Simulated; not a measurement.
## K3Nb3B2O12: which input changes reach the field gradients?

Cell: a COD entry, taken as it stands.

Space group P-62m (No. 189); a = 8.7790, c = 3.9830 Å, γ = 120.00°.

```
site  Wyckoff  site symmetry       x       y       z
   K       3g            m2m  0.4026  0.0000  0.5000
  Nb       3f            m2m  0.7532  0.0000  0.0000
   B       2c           -6..  0.6667  0.3333  0.0000
  O9       6j            m..  0.4998  0.3076  0.0000
 O15       3g            m2m  0.7390  0.0000  0.5000
 O18       3f            m2m  0.1807  0.0000  0.0000
```

One atom of each set is listed.

Reference run. The numbers come from a DFT calculation (PBE, plane waves and PAW, scalar-relativistic, 420 eV cutoff, Γ-centred 3×3×5 k-points, Fermi–Dirac smearing 0.02 eV).

It gives V_zz (10²¹ V/m²) O9 6.13 (η 0.81), B 2.27 (η 0.00), K 1.72 (η 0.59), among others. Each of these runs changes the input as listed (caps on SCF iterations aside):

A. scf.algorithm: not typed → direct_min
B. scf.occupations.method: fermi_dirac → cold; scf.occupations.width: 0.02 → 0.3; total_charge: not typed → -1

(1) Which of these changes matter for the gradients?

Answers

(1) 

| run | O9 V_zz (η) | B V_zz (η) | K V_zz (η) | largest change of a gradient tensor, all atoms | note |
| --- | --- | --- | --- | --- | --- |
| A | 6.13 (0.81) | 2.27 (0.00) | 1.72 (0.59) | 0.00 | converged |
| B | 6.10 (0.76) | 2.13 (0.00) | 1.92 (0.71) | 4.03 | converged; cell charge -1 on a uniform background; no gap left; odd number of electrons without spin polarisation |

Run B moves them most, on Nb (V_zz from 0.84 to -4.12).

Run B changes scf.occupations, total_charge together, so the table can't tell their shares apart.

On the reference run: At this cell the principal stresses reach 5 GPa in size with PBE, which can matter for small gradients. The largest force is 0.4 eV/Å, so the atoms aren't at the calculated equilibrium and relaxing them would move these values. Without spin–orbit coupling (the program notes it for Nb) the gradients can shift by some per cent, and by up to a factor of two, as the program warns.

Run times: 3 timed runs behind this (inputs of 20 atoms) needed 24 to 67 s of wall time each, on one thread of Intel Xeon Platinum 8488C (Sapphire Rapids). Launch command: `dft run input.yaml --threads 1 --pin off --max-ram 2560MiB --backend cpu --events-out ev --progress --plain --runs-dir out`. The hosts were shared with other jobs. The program was a development build.
